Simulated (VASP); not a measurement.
## A VASP 6.6.1 single-point calculation on RbCl

INCAR

```
GGA = PE
NELECT = 15.98
LASPH = .TRUE.
IBRION = -1
LCHARG = .FALSE.
ISMEAR = -1
LWAVE = .FALSE.
PREC = Accurate
EDIFF = 1E-7
NELM = 72
NSW = 0
SIGMA = 0.02
LREAL = .FALSE.
ENCUT = 520
NBANDS = 15
ISIF = 2
```

KPOINTS

```
KPOINTS created by Atomic Simulation Environment
0
Gamma
6 6 6
0 0 0
```

POSCAR

```
Rb Cl
 1.0000000000000000
    -0.0000000000000000    3.3057264435456175    3.3057264435456175
     3.3057264435456175    0.0000000000000000    3.3057264435456175
     3.3057264435456175    3.3057264435456175    0.0000000000000000
 Rb  Cl
   1   1
Cartesian
 -0.0000000000000000 -0.0000000000000000 -0.0000000000000000
  3.3057264435456175  3.3057264435456175  3.3057264435456175
```

The recommended PBE PAW datasets give the neutral cell 16 valence electrons.

Command

```
mpirun -np 1 vasp_std
```

OSZICAR

```
N       E                     dE             d eps       ncg     rms          rms(c)
DAV:   1     0.798430090548E+02    0.79843E+02   -0.64312E+03   480   0.864E+02
DAV:   2    -0.117227936039E+01   -0.81015E+02   -0.73996E+02   712   0.167E+02
DAV:   3    -0.682832723023E+01   -0.56560E+01   -0.56199E+01   627   0.444E+01
DAV:   4    -0.696923129099E+01   -0.14090E+00   -0.14086E+00   724   0.716E+00
DAV:   5    -0.697063305205E+01   -0.14018E-02   -0.14017E-02   656   0.710E-01    0.307E+00
DAV:   6    -0.663776966441E+01    0.33286E+00   -0.46582E-01   585   0.335E+00    0.233E+00
DAV:   7    -0.661625014516E+01    0.21520E-01   -0.11915E-01   641   0.182E+00    0.139E+00
DAV:   8    -0.663017687422E+01   -0.13927E-01   -0.17079E-02   580   0.797E-01    0.172E-01
DAV:   9    -0.663117363950E+01   -0.99677E-03   -0.14201E-03   606   0.199E-01    0.994E-02
DAV:  10    -0.663178349385E+01   -0.60985E-03   -0.53673E-04   501   0.146E-01    0.156E-02
DAV:  11    -0.663179760154E+01   -0.14108E-04   -0.24431E-05   634   0.314E-02    0.101E-02
DAV:  12    -0.663180452567E+01   -0.69241E-05   -0.12558E-05   501   0.215E-02    0.285E-03
DAV:  13    -0.663180463215E+01   -0.10647E-06   -0.22097E-07   647   0.318E-03    0.228E-03
DAV:  14    -0.663180457977E+01    0.52372E-07   -0.22043E-07   501   0.288E-03
   1 F= -.66318046E+01 E0= -.66311646E+01  d E =-.127996E-02
```

From OUTCAR

```
k-points           NKPTS =     16   k-points in BZ     NKDIM =     16   number of bands    NBANDS=     15

   NELECT =      15.9800    total number of electrons

   dimension x,y,z NGX =    36 NGY =   36 NGZ =   36
   dimension x,y,z NGXF=    72 NGYF=   72 NGZF=   72

  energy-cutoff  :      520.00
  volume of cell :       72.25
      direct lattice vectors                 reciprocal lattice vectors
     0.000000000  3.305726444  3.305726444    -0.151252685  0.151252685  0.151252685
     3.305726444  0.000000000  3.305726444     0.151252685 -0.151252685  0.151252685
     3.305726444  3.305726444  0.000000000     0.151252685  0.151252685 -0.151252685

 k-points in reciprocal lattice and weights: KPOINTS created by Atomic Simulation Env
   0.00000000  0.00000000  0.00000000       0.005
   0.16666667  0.00000000  0.00000000       0.037
   0.33333333  0.00000000  0.00000000       0.037
   0.50000000  0.00000000  0.00000000       0.019
   0.16666667  0.16666667  0.00000000       0.028
   0.33333333  0.16666667  0.00000000       0.111
   0.50000000  0.16666667  0.00000000       0.111
  -0.33333333  0.16666667  0.00000000       0.111
   ...

 E-fermi :  -1.9430

 k-point     1 :       0.0000    0.0000    0.0000
  band No.  band energies     occupation
      1     -25.8681      2.00000
      2     -13.9482      2.00000
      3      -9.9179      2.00000
      4      -9.9179      2.00000
      5      -9.9179      2.00000
      6      -1.9563      1.32218
      7      -1.9563      1.32218
      8      -1.9563      1.32218
      9       3.0367      0.00000
     10       6.0666      0.00000
     11       6.0666      0.00000
     12       6.0666      0.00000
     13       7.0370      0.00000
     14       7.0370      0.00000
     15      10.1561      0.00000

 k-point     2 :       0.1667    0.0000    0.0000
  band No.  band energies     occupation
      1     -25.8644      2.00000
      2     -13.9625      2.00000
      3      -9.9209      2.00000
      4      -9.9209      2.00000
      5      -9.9124      2.00000
      6      -2.2036      2.00000
      7      -2.0420      1.98595
      8      -2.0420      1.98595
      9       3.6465      0.00000
     10       5.8945      0.00000
     11       6.4064      0.00000
     12       6.4064      0.00000
     13       7.4339      0.00000
     14       7.4339      0.00000
     15      11.1988      0.00000

 k-point     3 :       0.3333    0.0000    0.0000
  band No.  band energies     occupation
      1     -25.8570      2.00000
      2     -13.9909      2.00000
      3      -9.9269      2.00000
      4      -9.9269      2.00000
      5      -9.9019      2.00000
      6      -2.6137      2.00000
      7      -2.2042      2.00000
      8      -2.2042      2.00000
      9       4.9715      0.00000
     10       5.8735      0.00000
     11       7.3424      0.00000
     12       7.3424      0.00000
     13       8.4428      0.00000
     14       8.4428      0.00000
     15      10.8372      0.00000

 ...

  Total        0.2095236      0.2095236      0.2095236      0.0000000      0.0000000     -0.0000000
  in kB        4.6463588      4.6463588      4.6463588      0.0000000      0.0000000     -0.0000000
  external PRESSURE =       4.6463588 kB  Pullay stress =       0.0000000 kB

 POSITION                                       TOTAL-FORCE (eV/Angst)
 -----------------------------------------------------------------------------------
      0.00000      0.00000      0.00000         0.000000     -0.000000      0.000000
      3.30573      3.30573      3.30573        -0.000000      0.000000     -0.000000
 -----------------------------------------------------------------------------------
    total drift:                                0.000000      0.000000      0.000000

  FREE ENERGIE OF THE ION-ELECTRON SYSTEM (eV)
  ---------------------------------------------------
  free  energy   TOTEN  =        -6.6318045798 eV

  energy  without entropy=       -6.6305246190  energy(sigma->0) =       -6.63116460
```

It converged. Results: pressure 0.5 GPa.

The cell is charged and sits in a uniform background.

On sound settings PBE gives a gap of 4.95 eV on its mesh and a pressure of 0.6 GPa for the intended cell.

The run took about 20 s on one core of a shared host (Intel Xeon Platinum 8488C) and held 0.2 GiB at most.
